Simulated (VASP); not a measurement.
Write the native input for VASP 6.6.1 that does the following.

- Task: band structure
- Functional: RPBE
- Potentials or basis: VASP PAW PBE potentials, release 64 (Nb_sv, B_s)
- Cutoff: 400 eV
- k mesh: 10 × 10 × 8
- Occupations: gaussian, width 0.1 eV
- Spin: no spin polarisation
- Further INCAR settings: ALGO = Normal; EDIFF = 1e-06

The structure of NbB2 lies in POSCAR:

```
NbB2
1.0
    3.0860000000      0.0000000000      0.0000000000
   -1.5430000000      2.6725543961      0.0000000000
    0.0000000000      0.0000000000      3.3060000000
Nb B
1 2
Cartesian
    0.0000000000      0.0000000000      0.0000000000
    1.5430000002      0.8908514653      1.6530000000
   -0.0000000002      1.7817029308      1.6530000000
```

One way to write it, as run:

INCAR

```
SYSTEM = NbB2
  PREC = Accurate
  ENCUT = 400
  EDIFF = 1E-6
  ISMEAR = 0
  SIGMA = 0.1
  LREAL = .FALSE.
  LASPH = .TRUE.
  NELM = 80
  ALGO = Normal
  ISIF = 2
  LWAVE = .FALSE.
  LCHARG = .FALSE.
  LMAXMIX = 4
  GGA = RP
```

KPOINTS

```
Automatic mesh
0
G
  10 10 8
  0 0 0
```

KPOINTS_OPT

```
path GMKGALHA,LM,KH
15
line-mode
reciprocal
 0.0000000000  0.0000000000  0.0000000000  G
 0.5000000000  0.0000000000  0.0000000000  M

 0.5000000000  0.0000000000  0.0000000000  M
 0.3333333333  0.3333333333  0.0000000000  K

 0.3333333333  0.3333333333  0.0000000000  K
 0.0000000000  0.0000000000  0.0000000000  G

 0.0000000000  0.0000000000  0.0000000000  G
 0.0000000000  0.0000000000  0.5000000000  A

 0.0000000000  0.0000000000  0.5000000000  A
 0.5000000000  0.0000000000  0.5000000000  L

 0.5000000000  0.0000000000  0.5000000000  L
 0.3333333333  0.3333333333  0.5000000000  H

 0.3333333333  0.3333333333  0.5000000000  H
 0.0000000000  0.0000000000  0.5000000000  A

 0.5000000000  0.0000000000  0.5000000000  L
 0.5000000000  0.0000000000  0.0000000000  M

 0.3333333333  0.3333333333  0.0000000000  K
 0.3333333333  0.3333333333  0.5000000000  H
```

Potentials or basis: VASP PAW PBE potentials, release 64 (Nb_sv, B_s).

Command:

```bash
$ cat potpaw_PBE.64/Nb_sv/POTCAR potpaw_PBE.64/B_s/POTCAR > POTCAR
$ mpirun -np 1 vasp_std > vasp.out
```

Results of the run:

| Property | Result |
| --- | --- |
| Pressure | 9.8 GPa |
| Band gap along the path | none (metal or under the smearing width) |

Caveat: the PAW data sets were made with another functional, which shifts forces and pressure a little.

Wall time 51 s on 1 thread of Intel(R) Xeon(R) Platinum 8488C (Sapphire Rapids) (shared host), peak memory 0.15 GiB.
